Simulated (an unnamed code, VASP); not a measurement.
Two plane-wave programs on EuS

```
Eu S
1.0
     0.00000    2.97850    2.97850
     2.97850    0.00000    2.97850
     2.97850    2.97850    0.00000
Eu S
1 1
Direct
  0.00000 0.00000 0.00000
  0.50000 0.50000 0.50000
```

Alike in both runs: task relaxation of cell and atoms; functional RPBE; dispersion D4; k mesh 8 × 8 × 8; occupations fermi-dirac, width 0.05 eV; collinear spin, ferromagnetic start.

|  | VASP | unnamed code |
| --- | --- | --- |
| version | VASP 6.6.1 | unnamed code |
| potentials or method | VASP PAW PBE potentials, release 64 (Eu, S) | unnamed-code PAW |
| plane-wave cutoff (eV) | 600 | 420 |
| valence electrons in the cell | 23 | 23 |

|  | VASP | unnamed code | unnamed code less VASP |
| --- | --- | --- | --- |
| net moment per atom (μB) | 3.48 | 3.49 | +0.003 |
| size of the moment on the site where the two differ most (μB) | 6.56 | 6.72 | +0.154 |
| relaxed volume (Å³/atom) | 24.32 | 24.44 | +0.124 |
| relaxed cell length with the largest relative difference (Å) | 4.097 | 4.104 | +0.0069 |
| energy change over the relaxation (meV/atom) | -26 | -22 | +3.8 |

Site moments also hang on the region over which each program counts them.

Caveats: spin-orbit coupling is left out, which moves the levels of the heavy elements; a cell with one magnetic atom can't hold antiferromagnetic order, which such compounds often take; without U or exact exchange the f levels are misplaced, which can close gaps and shift moments and volumes; the PAW data sets were made with another functional, which shifts forces and pressure a little (VASP); pairwise dispersion overbinds metals, which lowers pressure and volume (VASP); the plane-wave basis is chosen anew once the cell has moved, so the energies of steps on either side of that aren't comparable (unnamed code); the PAW data sets come from PBE, with cores solved anew for the run's functional, which leaves a small shift of forces and pressure (unnamed code). The state reached can hang on the start; a lower one may exist. With open d or f shells a metallic result of RPBE can be an artefact of self-interaction; +U or a hybrid may open a gap.

How long it took:

- unnamed code: 13 s of wall time on 2 threads of an Arm Neoverse V1, started by `dft run input.yaml --threads 2 --pin off --max-ram 5632MiB --backend cpu --events-out ev --progress --plain --runs-dir out`.

Each time is that of a single run on a host shared with other jobs, which can slow it. The unnamed code's time covers its whole relaxation, of 5 steps. The unnamed code was a development build. These times show the scale of the cost.
